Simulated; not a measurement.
# Mo2C (P-3m1): band structure with PBEsol

Aim: the band structure of Mo2C with PBEsol.

Everything below comes from runs of the program. Logs are shortened: lines on timing, memory, paths and dates and some standing lists are left out, and cuts for length are marked.

## Step 1: Starting point

It takes space group P-3m1 (No. 164, trigonal). The conventional cell has a = 3.056 Å, b = 3.056 Å, c = 4.639 Å, α = 90.00°, β = 90.00°, γ = 120.00°. Mo (site symmetry 3m) has 3 C at 2.11 Å as nearest neighbours. C (site symmetry -3m) is surrounded by 6 Mo at 2.11 Å.

The cell comes from a database or a generator and needn't be the stable form of this composition.

## Step 2: Band structure, PBEsol

Input file input.yaml:

```yaml
crystal:
  lattice:
    - [3.0560497016, 0.0, 0.0]
    - [-1.5280248508, 2.6466166768, 0.0]
    - [0.0, 0.0, 4.63895685]
  atoms:
    - { symbol: Mo, position: [0.6666666667, 0.3333333333, 0.75023157] }
    - { symbol: Mo, position: [0.3333333333, 0.6666666667, 0.24976843] }
    - { symbol: C, position: [0.0, 0.0, 0.5] }
hamiltonian:
  xc: pbesol
  pseudopotentials: { kind: paw }
kpoints:
  mp_grid: { grid: [10, 10, 6] }
  band_path:
    path:
      - [[0.0, 0.0, 0.0], [0.5, 0.0, 0.0], [0.3333333333, 0.3333333333, 0.0], [0.0, 0.0, 0.0], [0.0, 0.0, 0.5], [0.5, 0.0, 0.5], [0.3333333333, 0.3333333333, 0.5], [0.0, 0.0, 0.5]]
      - [[0.5, 0.0, 0.5], [0.5, 0.0, 0.0]]
      - [[0.3333333333, 0.3333333333, 0.0], [0.3333333333, 0.3333333333, 0.5]]
    npoints: 14
scf:
  occupations: { method: fermi_dirac, width: 0.05 }
  n_extra_bands: 7
output:
  forces: true
  stress: true
  eigenvalues: true
  fatbands: true
```

Potentials or basis: built-in PAW.

Started as:

```
> dft run input.yaml --threads 2 --pin off --max-ram 5632MiB --backend cpu --events-out ev --progress --plain --runs-dir out
```

The log of the run:

```text
Warning: RAYON_NUM_THREADS=2 ignored (pool sized by the plan → 2); use --threads N
scf.n_extra_bands = 7 over 16 filled bands (N_el = 32.0): the run solves 23 bands
Engine: dft, x86_64-unknown-linux-gnu
Pseudopotentials: kind: paw
Pseudopotential: Mo, paw, valence charge 14, recommended cutoff 420 eV (normal), Mo.paw
Pseudopotential: C, paw, valence charge 4, recommended cutoff 420 eV (normal), C.paw
Functional definition: PBEsol
  exchange = pbesol_x
  correlation = pbesol_c
Crystal: 3 atoms, lattice volume = 37.521 Å³
Basis set: ecut = 420 eV, 735 PW (Γ), exchange–correlation on 48×48×64 points (8 copies of the dense FFT grid, shifted against one another)
Bands: 23, of which v1, the nominal top of the filled ones, is band 16 counted from 1 (15 counted from 0)
Symmetry: 12 space group operations
Space group: P-3m1 (ITA 164), of the structure as read, at distance tolerance 3.3e-5 Å
k-points: 72 of 600
Non-local potential: Mo, projectors of the file, l = 0: 3, l = 1: 2, l = 2: 2, l = 3: 1
Non-local potential: C, projectors of the file, l = 0: 2, l = 1: 2, l = 2: 1
PAW form: soft (Blöchl's): semilocal exchange-correlation on the pseudo side does not see the compensation charge
PAW frozen core: Mo, regenerated for the run's functional, and the local potential with it (the file was generated under x = pbe(κ = 0.804, μ = 0.2195149727645171), c = pbe(β = 0.06672455060314922))
PAW frozen core: C, regenerated for the run's functional, and the local potential with it (the file was generated under x = pbe(κ = 0.804, μ = 0.2195149727645171), c = pbe(β = 0.06672455060314922))
PAW one-centre angular grid: Mo, 590 points (default); XC on 64 Gauss nodes
PAW one-centre angular grid: C, 110 points (default); XC on 64 Gauss nodes
Initial density: superposition of atomic densities (neutral atoms: chi_scale 0, normalization atom), corrected by the library's trained network
Initial wavefunctions: pseudopotential atomic-orbital guess
Functional: x = pbesol(κ = 0.804, μ = 0.12345679012345678), c = pbesol(β = 0.046)
SCF iter   1: F=—  HF=-10042.002284 eV  |F-HF|=—  |Δ(HF+E_count)|=         —  Δρ=9.72e-3  dr2=3.42e-2  ethr=1.77e-3  ⟨swp⟩=5.7  Hψ=7795  notcnv=0  defer=10
preconditioner: auto → none  [metal: Δε(μ)=0.043 eV  Ē_g=8.063 eV  σ=0.050 eV  W_gap=0.21  n_scr=8 (ndim 8)  ℏωp=24.2 eV  f_vac=0.000  D(μ)=1.98/eV (n_scr^D=22)  sad-step TF]
SCF iter   2: F=—  HF=-10041.997353 eV  |F-HF|=—  |Δ(HF+E_count)|=   4.93e-3  Δρ=6.08e-3  dr2=1.51e-2  ethr=1.07e-4  ⟨swp⟩=1.0  Hψ=2234  notcnv=0  defer=11
SCF iter   3: F=—  HF=-10041.993859 eV  |F-HF|=—  |Δ(HF+E_count)|=   3.49e-3  Δρ=6.64e-4  dr2=1.46e-4  ethr=4.73e-5  ⟨swp⟩=2.0  Hψ=2608  notcnv=0  defer=11
SCF iter   4: F=—  HF=-10041.993826 eV  |F-HF|=—  |Δ(HF+E_count)|=   3.29e-5  Δρ=1.84e-4  dr2=2.13e-5  ethr=4.57e-7  ⟨swp⟩=2.2  Hψ=2653  notcnv=0  defer=11
SCF iter   5: F=—  HF=-10041.993840 eV  |F-HF|=—  |Δ(HF+E_count)|=   1.45e-5  Δρ=8.14e-5  dr2=6.72e-6  ethr=6.65e-8  ⟨swp⟩=2.4  Hψ=2630  notcnv=0  defer=11
SCF iter   6: F=—  HF=-10041.993839 eV  |F-HF|=—  |Δ(HF+E_count)|=   1.37e-6  Δρ=2.48e-5  dr2=5.39e-7  ethr=2.10e-8  ⟨swp⟩=2.0  Hψ=1902  notcnv=0  defer=11
SCF iter   7: F=-10041.993839 eV  HF=-10041.993839 eV  |F-HF|=1.41e-8  |Δ(HF+E_count)|=   9.79e-8  Δρ=5.28e-6  dr2=1.93e-8  ethr=3.13e-10  ⟨swp⟩=7.6  Hψ=5737  notcnv=0
SCF 1 converged in 7 iterations: F = -10041.993839 eV  dr2 = 1.93e-8
NSCF: frozen V_eff on 129 k-points
SCF converged after 7 iterations
Free energy (F): -10041.993839 eV
Harris-Foulkes:  -10041.993839 eV  (|F-HF|=1.41e-8)
Internal energy: -10041.977871 eV  (E = F + TS)
E sigma→0 (E₀):  -10041.985855 eV
Entropy (-TS):   -0.015968 eV (-5.323 meV/atom)
Fermi energy:    19.700494 eV
--- Per-component energies (eV) ---
  E_band       = -117.335236
  E_kinetic    = 970.673934
  E_local      = -1742.837238  (includes V_loc(G=0)·N_el)
  E_nonlocal   = 314.675170
  E_hartree    = 576.542569
  E_xc         = -413.282169
  E_vxc        = -517.308451  (∫ρ·V_xc dr)
  E_paw        = -6381.982269  (= ΣΔE_a)
  E_vpaw       = -295.623729  (= ΣTr[D̂ρ^β])
  E_aug_tail   = 0.000052  (compensation charges beyond the density's cutoff)
  E_ewald      = -3366.207619
  E_core_change = 0.439699  (= ΣΔE_core)
  E_smearing   = -0.015968  (= −TS)
  E_closure    = 0.000000  (closes the sum)
  Σ components = -10041.993839   (vs F -10041.993839, Δ=0.00e0)
--- Forces (eV/Å), atoms counted from 1 ---
  atom   1  Mo     0.00000000    -0.00000000    -0.12405640
  atom   2  Mo    -0.00000000     0.00000000     0.12405640
  atom   3  C      0.00000000    -0.00000000     0.00000000
  max |Σ_I F_I| component: 3.94e-31 eV/Å
--- Stress (GPa, compression-positive) ---
       -6.524511      -0.000000       0.000000
       -0.000000      -6.524511      -0.000000
        0.000000      -0.000000      -4.454332
  P = ⅓ Tr σ = -5.8345 GPa (-58.345 kbar)
--- Band table (eV; the first three rows and the last of 72) ---
  k-point 0: bands = ["-41.7624", "-41.5961", "-16.3533", "-15.6317", "-15.6317", "-15.4829", "-15.4829", "-15.3312", "6.6869", "12.4715", "14.7028", "14.7028", "17.2338", "18.4304", "18.4673", "18.4673", "18.6635", "18.6635", "20.2694", "20.2694", "21.7501", "26.6136", "26.6136"]
  k-point 1: bands = ["-41.7515", "-41.6073", "-16.2896", "-15.6218", "-15.6218", "-15.4930", "-15.4930", "-15.4027", "6.7853", "12.4143", "14.6186", "14.6186", "17.1808", "18.1856", "18.1892", "18.1892", "18.9963", "18.9963", "20.6151", "20.6151", "22.2183", "26.0981", "26.0981"]
  k-point 2: bands = ["-41.7216", "-41.6378", "-16.1145", "-15.5947", "-15.5947", "-15.5933", "-15.5203", "-15.5203", "6.9947", "12.2706", "14.4718", "14.4718", "17.0925", "17.7908", "17.7908", "17.8419", "19.8106", "19.8106", "21.0559", "21.0559", "23.0181", "25.0866", "25.0866"]
  k-point 71: bands = ["-41.6101", "-41.6084", "-16.1784", "-16.1649", "-15.9672", "-15.9053", "-15.5075", "-15.5047", "7.9203", "13.2920", "13.4563", "14.6491", "17.2232", "17.5058", "17.5454", "19.0096", "19.9462", "20.7236", "22.5556", "23.0223", "24.6722", "25.1893", "27.2805"]
```

It took 2.9 s on 2 threads of Intel Xeon Platinum 8375C at 2.90GHz (Ice Lake), shared host; peak memory 0.38 GiB.

What came out:

- Free energy: -10041.9938 eV
- Pressure: -5.8 GPa
- Largest force: 0.124 eV/Å
- Band gap on the k mesh: none (metal or under the smearing width)

Forces on the atoms (eV/Å):
```
Mo   0.000  0.000 -0.124
Mo   0.000  0.000  0.124
C    0.000  0.000  0.000
```

Levels at the corners of the path, in eV from the Fermi level:
```tsv
point	band 13	band 14	band 15	band 16	band 17	band 18	band 19	band 20
Γ	-2.47	-1.27	-1.23	-1.23	-1.04	-1.04	0.57	0.57
M	-4.81	-2.65	-1.24	1.17	2.00	2.52	2.59	2.86
K	-3.70	-3.00	-3.00	1.52	1.52	1.87	1.96	1.96
Γ	-2.47	-1.27	-1.23	-1.23	-1.04	-1.04	0.57	0.57
A	-2.63	-2.07	-2.07	-2.00	0.75	0.75	1.34	1.34
L	-3.63	-1.81	-1.45	-0.38	0.70	1.54	2.06	2.62
H	-2.54	-2.13	-2.13	-0.51	0.47	0.47	3.23	3.23
A	-2.63	-2.07	-2.07	-2.00	0.75	0.75	1.34	1.34
L	-3.63	-1.81	-1.45	-0.38	0.70	1.54	2.06	2.62
M	-4.81	-2.65	-1.24	1.17	2.00	2.52	2.59	2.86
K	-3.70	-3.00	-3.00	1.52	1.52	1.87	1.96	1.96
H	-2.54	-2.13	-2.13	-0.51	0.47	0.47	3.23	3.23
```

Caveat: the PAW data sets come from PBE, with cores solved anew for the run's functional, which leaves a small shift of forces and pressure.

## Step 3: The reference run

An earlier run on the cell as given: functional PBEsol; potentials or basis built-in PAW; cutoff 420 eV (not typed: the program's choice for these potentials); k mesh 10 × 10 × 6; occupations fermi-dirac, width 0.05 eV; no spin polarisation.

- Pressure: -5.8 GPa
- Largest force: 0.124 eV/Å
- Band gap on the k mesh: none (metal or under the smearing width)
